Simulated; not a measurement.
# H₂SO₄: ¹⁷O NMR of the central transition

Cell: a Materials Project structure (computed, not necessarily an observed phase), taken as it stands.

```cif
data_H2SO4
_symmetry_space_group_name_H-M 'Cc'
_symmetry_Int_Tables_number 9
_cell_length_a 8.1823
_cell_length_b 4.8173
_cell_length_c 9.0837
_cell_angle_alpha 90.000
_cell_angle_beta 110.653
_cell_angle_gamma 90.000
loop_
_atom_site_label
_atom_site_type_symbol
_atom_site_symmetry_multiplicity
_atom_site_Wyckoff_symbol
_atom_site_fract_x
_atom_site_fract_y
_atom_site_fract_z
H1 H 4 a 0.5827 0.8837 0.6097
H3 H 4 a 0.2595 0.0129 0.8317
S S 4 a 0.4822 0.6105 0.7447
O7 O 4 a 0.4999 0.8173 0.8634
O8 O 4 a 0.4822 0.7543 0.5882
O11 O 4 a 0.1462 0.9141 0.7953
O12 O 4 a 0.8357 0.9246 0.6971
```

One atom of each set is listed; the run and its k-mesh use a cell of 14 atoms with edges of 4.75, 4.75, 9.08 Å.

Computed with an electronic-structure code: DFT, r2SCAN, plane waves and PAW, scalar-relativistic, 500 eV cutoff, Γ-centred 5×5×3 k-points, Fermi–Dirac smearing 0.02 eV.

¹⁷O has I = 5/2 and Q = -25.58 mb (Pyykkö 2018); at 28.2 T its Larmor frequency is ν₀ = 162.8 MHz. Only the quadrupole interaction is simulated: positions count from each site's isotropic chemical shift, and J coupling is left out, as are shift anisotropy and dipolar coupling, which fast spinning averages.

Question: What does the ¹⁷O spectrum (fast magic-angle spinning) show for each site?

Answer: 

| site | first shell | C_Q (MHz) | η | P_Q (MHz) | δ_QIS (ppm) | breadth (kHz) |
| --- | --- | --- | --- | --- | --- | --- |
| O7 | 1 S at 1.44 Å | -7.78 | 0.09 | 7.80 | -13.7 | 4.93 |
| O8 | 1 H at 0.99 Å, 1 S at 1.58 Å, angle 111° | -9.68 | 0.97 | 11.1 | -27.9 | 9.99 |
| O11 | 1 H at 0.99 Å, 1 S at 1.57 Å, angle 114° | -9.82 | 0.92 | 11.1 | -28.0 | 10.1 |
| O12 | 1 S at 1.44 Å; also 1 H at 1.95 Å | -8.31 | 0.11 | 8.32 | -15.7 | 5.65 |

δ_QIS = −(ν_Q²/30ν₀²)[I(I+1) − 3/4](1 + η²/3) × 10⁶ ppm with ν_Q = 3|C_Q|/[2I(2I−1)]; it falls as 1/B₀² in ppm, and the breadth as 1/B₀ in kHz.

At O7 and O12 V_zz points along its bond to S (within 1°) in each case.

The largest force is 0.5 eV/Å, so the atoms aren't at the calculated equilibrium and relaxing them would move these values.

Cost: the run behind this (14 atoms in its input) took 31 s on one thread of Intel Xeon Platinum 8488C (Sapphire Rapids). Command: `dft run input.yaml --threads 1 --pin off --max-ram 2560MiB --backend cpu --events-out ev --progress --plain --runs-dir out`. The host was shared with other jobs. The program was a development build.
